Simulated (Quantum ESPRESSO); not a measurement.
# TiNi (Pm-3m) in Quantum ESPRESSO: reference runs, part 2 of 2

Quantum ESPRESSO 7.5.

## (3) Single point, PBEsol, collinear spin, ferromagnetic start (atoms moved at random, drawn with an rms of 0.05 Å)

Input file pw.in:

```
&CONTROL
  calculation = 'scf'
  prefix = 'pwscf'
  outdir = './tmp'
  pseudo_dir = './pseudo'
  tprnfor = .true.
  tstress = .true.
  disk_io = 'nowf'
/
&SYSTEM
  ibrav = 0
  nat = 2
  ntyp = 2
  ecutwfc = 45
  ecutrho = 360
  nbnd = 25
  occupations = 'smearing'
  smearing = 'fd'
  degauss = 0.00367493
  nspin = 2
  starting_magnetization(1) = 0.0556
  starting_magnetization(2) = 0.0833
/
&ELECTRONS
  conv_thr = 4d-10
  electron_maxstep = 120
  mixing_beta = 0.3
/
ATOMIC_SPECIES
Ni    58.6934 ni_pbesol_v1.4.uspp.F.UPF
Ti    47.8670 ti_pbesol_v1.4.uspp.F.UPF
CELL_PARAMETERS angstrom
   2.9880661300    0.0000000000    0.0000000000
   0.0000000000    2.9880661300    0.0000000000
   0.0000000000    0.0000000000    2.9880661300
ATOMIC_POSITIONS crystal
Ni    -0.0188650000    0.0012600000   -0.0133620000
Ti     0.5018710000    0.4951510000    0.5095530000
K_POINTS automatic
9 9 9 0 0 0
```

Potentials or basis: GBRV 1.5 PBEsol.

On the command line:

```console
$ OMP_NUM_THREADS=1 mpirun -n 2 pw.x -nk 2 -in pw.in > pw.out
```

pw.out:

```text
This program is part of the open-source Quantum ESPRESSO suite
     for quantum simulation of materials; please cite
         "P. Giannozzi et al., J. Phys.:Condens. Matter 21 395502 (2009);
         "P. Giannozzi et al., J. Phys.:Condens. Matter 29 465901 (2017);
         "P. Giannozzi et al., J. Chem. Phys. 152 154105 (2020);
     in publications or presentations arising from this work. More details at

     K-points division:     npool     =       2
     Subspace diagonalization in iterative solution of the eigenvalue problem:
     a serial algorithm will be used

     G-vector sticks info
     --------------------
     sticks:   dense  smooth     PW     G-vecs:    dense   smooth      PW
     Sum         917     457    145                20719     7249    1357

     Using Slab Decomposition

     bravais-lattice index     =            0
     lattice parameter (alat)  =       5.6466  a.u.
     unit-cell volume          =     180.0393 (a.u.)^3
     number of atoms/cell      =            2
     number of atomic types    =            2
     number of electrons       =        30.00
     number of Kohn-Sham states=           25
     kinetic-energy cutoff     =      45.0000  Ry
     charge density cutoff     =     360.0000  Ry
     scf convergence threshold =      4.0E-10
     mixing beta               =       0.3000
     number of iterations used =            8  plain     mixing
     Exchange-correlation= SLA  PW   PSX  PSC
                           (   1   4  10   8   0   0   0)

     celldm(1)=   5.646627  celldm(2)=   0.000000  celldm(3)=   0.000000
     celldm(4)=   0.000000  celldm(5)=   0.000000  celldm(6)=   0.000000

     crystal axes: (cart. coord. in units of alat)
               a(1) = (   1.000000   0.000000   0.000000 )
               a(2) = (   0.000000   1.000000   0.000000 )
               a(3) = (   0.000000   0.000000   1.000000 )

     reciprocal axes: (cart. coord. in units 2 pi/alat)
               b(1) = (  1.000000  0.000000  0.000000 )
               b(2) = (  0.000000  1.000000  0.000000 )
               b(3) = (  0.000000  0.000000  1.000000 )

     PseudoPot. # 1 for Ni read from file:
     ni_pbesol_v1.4.uspp.F.UPF
     Pseudo is Ultrasoft + core correction, Zval = 18.0
     Generated by new atomic code, or converted to UPF format
     Using radial grid of  865 points,  6 beta functions with:
                l(1) =   0
                l(2) =   0
                l(3) =   1
                l(4) =   1
                l(5) =   2
                l(6) =   2
     Q(r) pseudized with 10 coefficients,  rinner =    0.980   0.980   0.980
                                                       0.980   0.980

     PseudoPot. # 2 for Ti read from file:
     ti_pbesol_v1.4.uspp.F.UPF
     Pseudo is Ultrasoft + core correction, Zval = 12.0
     Generated by new atomic code, or converted to UPF format
     Using radial grid of  851 points,  6 beta functions with:
                l(1) =   0
                l(2) =   0
                l(3) =   1
                l(4) =   1
                l(5) =   2
                l(6) =   2
     Q(r) pseudized with  6 coefficients,  rinner =    1.000   1.000   1.000
                                                       1.000   1.000

     atomic species   valence    mass     pseudopotential
     Ni               18.00    58.69340     Ni( 1.00)
     Ti               12.00    47.86700     Ti( 1.00)

     Starting magnetic structure
     atomic species   magnetization
     Ni              0.056
     Ti              0.083

     No symmetry found

   Cartesian axes

     site n.     atom                  positions (alat units)
         1        Ni     tau(   1) = (  -0.0188650   0.0012600  -0.0133620  )
         2        Ti     tau(   2) = (   0.5018710   0.4951510   0.5095530  )

     number of k points=   365  Fermi-Dirac smearing, width (Ry)=  0.0037

     Number of k-points >= 100: set verbosity='high' to print them.

     Dense  grid:    20719 G-vectors     FFT dimensions: (  36,  36,  36)

     Smooth grid:     7249 G-vectors     FFT dimensions: (  25,  25,  25)

     Check: negative core charge=   -0.000015
     Generating pointlists ...
     new r_m :   0.3454 (alat units)  1.9505 (a.u.) for type    1
     new r_m :   0.3454 (alat units)  1.9505 (a.u.) for type    2

     Initial potential from superposition of free atoms

     starting charge      27.0000, renormalised to      30.0000

     negative rho (up, down):  6.828E-04 5.778E-04
     Starting wfcs are   23 randomized atomic wfcs +    2 random wfcs

     Self-consistent Calculation

     iteration #  1     ecut=    45.00 Ry     beta= 0.30
     Davidson diagonalization with overlap
     ethr =  1.00E-02,  avg # of iterations =  5.3

     negative rho (up, down):  1.250E-04 1.199E-04

     total energy              =    -442.88638515 Ry
     estimated scf accuracy    <      65.42983215 Ry

     total magnetization       =     0.39 Bohr mag/cell
     absolute magnetization    =     0.39 Bohr mag/cell

     iteration #  2     ecut=    45.00 Ry     beta= 0.30
     Davidson diagonalization with overlap
     ethr =  1.00E-02,  avg # of iterations =  3.0

     negative rho (up, down):  2.409E-04 2.464E-04
[... 265 lines left out ...]
     total energy              =    -462.28442802 Ry
     estimated scf accuracy    <          4.7E-09 Ry

     total magnetization       =     0.00 Bohr mag/cell
     absolute magnetization    =     0.00 Bohr mag/cell

     iteration # 25     ecut=    45.00 Ry     beta= 0.30
     Davidson diagonalization with overlap
     ethr =  1.17E-11,  avg # of iterations =  2.0

     negative rho (up, down):  3.744E-04 3.745E-04

     Magnetic moment per site  (integrated on atomic sphere of radius R)
     atom   1 (R=0.345)  charge= 16.7800  magn=  0.0002
     atom   2 (R=0.345)  charge=  9.8286  magn=  0.0002

     End of self-consistent calculation

     Number of k-points >= 100: set verbosity='high' to print the bands.

     the Fermi energy is    16.2422 ev

!    total energy              =    -462.28442807 Ry
     estimated scf accuracy    <          3.2E-10 Ry
     smearing contrib. (-TS)   =      -0.00219444 Ry
     internal energy E=F+TS    =    -462.28223362 Ry

     The total energy is F=E-TS. E is the sum of the following terms:
     one-electron contribution =    -256.29398092 Ry
     hartree contribution      =     143.43038444 Ry
     xc contribution           =     -53.06598186 Ry
     ewald contribution        =    -296.35265528 Ry

     total magnetization       =     0.00 Bohr mag/cell
     absolute magnetization    =     0.00 Bohr mag/cell

     convergence has been achieved in  25 iterations

     negative rho (up, down):  3.744E-04 3.745E-04

     Forces acting on atoms (cartesian axes, Ry/au):

     atom    1 type  1   force =     0.00976517   -0.00290398    0.01076797
     atom    2 type  2   force =    -0.00976517    0.00290398   -0.01076797

     Total force =     0.020964     Total SCF correction =     0.000015

     Computing stress (Cartesian axis) and pressure

     negative rho (up, down):  3.744E-04 3.745E-04
          total   stress  (Ry/bohr**3)                   (kbar)     P=      -27.48
  -0.00018916  -0.00000197   0.00000757          -27.83       -0.29        1.11
  -0.00000197  -0.00017973  -0.00000219           -0.29      -26.44       -0.32
   0.00000757  -0.00000219  -0.00019151            1.11       -0.32      -28.17

=------------------------------------------------------------------------------=
   JOB DONE.
=------------------------------------------------------------------------------=
```

What came out:

```yaml
Free_energy: -6289.7001 eV
Pressure: -2.7 GPa
Largest_force: 0.381 eV/Å
Band_gap_on_the_k_mesh: none (metal or under the smearing width)
Net_moment: 0.00 μB per cell
Absolute_moment: 0.00 μB per cell
Valence_electrons_inside_the_program's_atomic_spheres: Ni 16.78; Ti 9.83
```

Forces in eV/Å, atoms in the order of the input:
```
Ni   0.251 -0.075  0.277
Ti  -0.251  0.075 -0.277
```
